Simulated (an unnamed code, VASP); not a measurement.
**Two plane-wave programs on AlCo**

Contents of INCAR:

```
SYSTEM = AlCo
ALGO = Normal ; EDIFF = 1E-6
EDIFFG = -0.01 ; ENCUT = 600
GGA = PE ; IBRION = 2
ISIF = 3 ; ISMEAR = 0
LASPH = .True. ; LCHARG = .False.
LREAL = .False. ; LWAVE = .False.
NELM = 100 ; NSW = 100
PREC = Accurate ; SIGMA = 0.15
```

File KPOINTS:

```
k-points
0
Gamma
  12 12 12
  0 0 0
```

POSCAR

```
AlCo
1.0
    2.6988873886     -0.1654883243     -0.1315896043
   -0.1654883243      3.1601512876      0.0107255045
   -0.1315896043      0.0107255045      2.6966685544
Al Co
1 1
Direct
   -0.0009362611      0.0009321422      0.0006777688
    0.5009362611      0.4990678578      0.4993222312
```

Input for the unnamed code:

```yaml
crystal:
  lattice:
    - [2.6988873886, -0.1654883243, -0.1315896043]
    - [-0.1654883243, 3.1601512876, 0.0107255045]
    - [-0.1315896043, 0.0107255045, 2.6966685544]
  atoms:
    - { symbol: Al, position: [-0.0009362611, 0.0009321422, 0.0006777688] }
    - { symbol: Co, position: [0.5009362611, 0.4990678578, 0.4993222312] }
basis:
  ecutwfc: 420
kpoints:
  mp_grid: { grid: [12, 12, 12] }
hamiltonian:
  xc: pbe
scf:
  occupations: { method: gaussian, width: 0.15 }
output:
  forces: true
  stress: true
  eigenvalues: true
relax:
  adjacent_minimum: "off"
  f_tol: 0.01
  max_steps: 80
  cell: { stress_tol: 0.1 }
```

Change from the starting cell: cell sheared at random, sigma 0.06, atoms nudged by 0.01 Å; relaxed back.

Alike in both runs: task relaxation of cell and atoms; functional PBE; k mesh 12 × 12 × 12; occupations gaussian, width 0.15 eV; no spin polarisation.

|  | VASP | unnamed code |
| --- | --- | --- |
| version | VASP 6.6.1 | unnamed code |
| potentials or method | VASP PAW PBE potentials, release 64 (Al, Co) | scalar-relativistic, plane waves, PAW |
| plane-wave cutoff (eV) | 600 | 420 |
| valence electrons in the cell | 12 | 20 |

|  | VASP | unnamed code | unnamed code less VASP |
| --- | --- | --- | --- |
| gap on the k mesh at the Fermi level, each at its own relaxed structure (eV) | none | none | - |
| relaxed volume (Å³/atom) | 11.59 | 11.60 | +0.011 |
| relaxed cell length with the largest relative difference (Å) | 2.851 | 2.852 | +0.0013 |
| energy change over the relaxation (meV/atom) | -173 | -173 | -0.8 |

A gap of «none» marks a metal or a gap that the smearing closes. The two sets of potentials don't hold the same shells in valence.

Spin polarisation is off, so any magnetic state and its effect on volume and gap are missing.

Cost of the runs:

- unnamed code: 107 s of wall time on 2 threads of an Intel Xeon Platinum 8375C (Ice Lake), started by `dft run input.yaml --threads 2 --pin off --max-ram 5120MiB --backend cpu --events-out ev --progress --plain --runs-dir out`.

Each run was timed once on a host shared with other jobs, which can slow it. The unnamed code's time covers its whole relaxation, of 8 steps. The unnamed code was a development build. These times show the scale of the cost.
